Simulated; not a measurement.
Here is a calculation.

run.py

```python
import json

import ase.io
import numpy as np
from ase.calculators.calculator import CalculationFailed, Calculator
from ase.stress import full_3x3_to_voigt_6_stress
from ase.units import GPa

import dft as az

class DftCalculator(Calculator):
    implemented_properties = ["energy", "free_energy", "forces", "stress", "magmom"]

    def calculate(self, atoms, properties, system_changes):
        super().calculate(atoms, properties, system_changes)
        structure = atoms.copy()
        structure.set_constraint()
        structure.set_momenta(None)
        structure.set_masses(None)
        outcome = (
            az.Crystal.from_ase(structure)
            .calculation()
            .basis(xc_grid=2)
            .kpoints(11, 11, 6)
            .functional("lda")
            .pseudopotentials(kind="nc", accuracy="standard", xc_functional="lda")
            .scf(tolerance=2e-10)
            .occupations(method="fermi_dirac", width=0.1)
            .forces()
            .stress()
            .run(threads=2)
        )
        if not outcome.report["converged"]:
            raise CalculationFailed("SCF not converged")
        report = outcome.report
        self.results = {
            "free_energy": report["lagrangian_ev"],
            "energy": report["lagrangian_ev"],
            "forces": np.array(report["forces_ev_ang"]),
            "stress": -GPa * full_3x3_to_voigt_6_stress(report["stress_gpa"]),
            "magmom": report["magnetization_mub"],
        }

np.set_printoptions(precision=5, suppress=True, linewidth=110)
atoms = ase.io.read("POSCAR", format="vasp")
atoms.calc = DftCalculator()
print(f"free energy {atoms.get_potential_energy():.6f} eV")
print("forces (eV/A)", atoms.get_forces(), sep="\n")
print("stress (GPa, Voigt, tension positive)", atoms.get_stress() / GPa, sep="\n")
print(f"moment {atoms.get_magnetic_moment():.4f} muB")
```

Contents of POSCAR:

```
OsRu
1.0
    2.7270104592      0.0000000000      0.0000000000
   -1.3635052296      2.3616603341      0.0000000000
    0.0000000000      0.0000000000      4.3003200600
Os Ru
1 1
Direct
    0.3333333333      0.6666666667      0.5000000000
    0.0000000000      0.0000000000      0.0000000000
```

Potentials or basis: PseudoDojo LDA.

The run is started by

```bash
$ python run.py
```

(1) Estimate the pressure.

Answers

(1) -12.3 GPa.

The LDA single point behind this (2 atoms in its input) needed 13 s of wall time on 2 threads of Arm Neoverse V1. The host was shared, and the program was a development build.
